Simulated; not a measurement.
A plane-wave DFT run (scalar-relativistic PAW potentials unless the input names others): input and command.

```yaml
crystal:
  lattice:
    - [3.0378, -1.4044, 0.0]
    - [3.0378, 1.4044, 0.0]
    - [-1.8135276788, 0.0, 5.5857763291]
  atoms:
    - { symbol: Cu, position: [0.5, 0.5, 0.5] }
    - { symbol: Ag, position: [0.0, 0.0, 0.0] }
    - { symbol: O, position: [0.1457, 0.1457, 0.699] }
    - { symbol: O, position: [0.8543, 0.8543, 0.301] }
  symmetry: { detect: false }
basis:
  ecutwfc: 420
kpoints:
  mp_grid: { grid: [16, 16, 8] }
hamiltonian:
  xc: pbesol
scf:
  occupations: { method: gaussian, width: 0.1 }
output:
  forces: true
  eigenvalues: true
  stress: true
```

```bash
dft run input.yaml --threads 1 --pin off --max-ram 2560MiB --backend cpu --events-out ev --progress --plain --runs-dir out
```

Abridged log:
```
Basis set: ecut = 420 eV, 945 PW (Γ), exchange–correlation on 48×48×80 points (8 copies of the dense FFT grid, shifted against one another)
Bands: 30, of which v1, the nominal top of the filled ones, is band 25 counted from 1 (24 counted from 0)
Symmetry: 1 space group operations
k-points: 1028 of 2048 (time reversal used)
SCF iter   1: F=—  HF=-15229.053772 eV  |F-HF|=—  |Δ(HF+E_count)|=         —  Δρ=2.06e-2  dr2=1.62e-1  ethr=1.77e-3  ⟨swp⟩=5.5  Hψ=109112  notcnv=0
SCF iter   2: F=—  HF=-15229.021696 eV  |F-HF|=—  |Δ(HF+E_count)|=   3.21e-2  Δρ=7.54e-3  dr2=2.85e-2  ethr=3.24e-4  ⟨swp⟩=2.5  Hψ=56180  notcnv=0  defer=542
SCF iter   3: F=—  HF=-15229.015398 eV  |F-HF|=—  |Δ(HF+E_count)|=   6.30e-3  Δρ=3.25e-3  dr2=9.18e-3  ethr=5.70e-5  ⟨swp⟩=2.6  Hψ=47821  notcnv=0  defer=542
SCF iter   4: F=—  HF=-15229.013906 eV  |F-HF|=—  |Δ(HF+E_count)|=   1.49e-3  Δρ=1.08e-3  dr2=1.54e-3  ethr=1.84e-5  ⟨swp⟩=1.1  Hψ=32172  notcnv=0  defer=542
SCF iter   5: F=—  HF=-15229.013734 eV  |F-HF|=—  |Δ(HF+E_count)|=   1.72e-4  Δρ=3.93e-4  dr2=2.63e-4  ethr=3.08e-6  ⟨swp⟩=2.0  Hψ=49120  notcnv=0  defer=542
SCF iter   6: F=—  HF=-15229.013685 eV  |F-HF|=—  |Δ(HF+E_count)|=   4.91e-5  Δρ=1.57e-4  dr2=3.58e-5  ethr=5.26e-7  ⟨swp⟩=1.0  Hψ=30273  notcnv=0  defer=542
SCF iter   7: F=—  HF=-15229.013673 eV  |F-HF|=—  |Δ(HF+E_count)|=   1.18e-5  Δρ=1.48e-4  dr2=2.01e-5  ethr=7.15e-8  ⟨swp⟩=2.5  Hψ=50713  notcnv=0  defer=548
SCF iter   8: F=—  HF=-15229.013670 eV  |F-HF|=—  |Δ(HF+E_count)|=   2.95e-6  Δρ=3.33e-5  dr2=7.22e-7  ethr=4.02e-8  ⟨swp⟩=1.3  Hψ=34705  notcnv=0  defer=548
SCF iter   9: F=-15229.013670 eV  HF=-15229.013670 eV  |F-HF|=9.76e-9  |Δ(HF+E_count)|=   1.32e-8  Δρ=1.34e-5  dr2=9.70e-8  ethr=2.00e-10  ⟨swp⟩=5.1  Hψ=128627  notcnv=0
SCF 1 converged in 9 iterations: F = -15229.013670 eV  dr2 = 9.70e-8
SCF converged after 9 iterations
Free energy (F): -15229.013670 eV
Harris-Foulkes:  -15229.013670 eV  (|F-HF|=9.76e-9)
Internal energy: -15229.008642 eV  (E = F + TS)
E sigma→0 (E₀):  -15229.011156 eV
Entropy (-TS):   -0.005028 eV (-1.257 meV/atom)
Fermi energy:    11.480056 eV
--- Forces (eV/Å), atoms counted from 1 ---
  atom   1  Cu     0.00000002     0.00000000     0.00000006
  atom   2  Ag     0.00000001    -0.00000002    -0.00000005
  atom   3  O     -0.30328447    -0.00000003     0.29183290
  atom   4  O      0.30328439     0.00000003    -0.29183292
--- Stress (GPa, compression-positive) ---
       -3.486796       0.000000       1.996952
        0.000000      -3.103937       0.000000
        1.997033       0.000000      -5.476562
  P = ⅓ Tr σ = -4.0224 GPa (-40.224 kbar)
```

Apart from outputs and empty bands, the input differs from a reference run on usual settings in crystal.symmetry: not typed → {"detect": false}. The reference, at the same geometry (not necessarily relaxed), gave pressure -4.02 GPa, largest force 0.421 eV/Å, no gap on the mesh. This run converged in 9 SCF iterations (reference: 9) with an energy at zero smearing within 0.01 meV/atom of the reference's, pressure -4.02 GPa, largest force 0.421 eV/Å, no gap on the mesh.

Time: 2.2 min on 1 thread of Arm Neoverse V2, on a shared host, peak memory 1.3 GiB.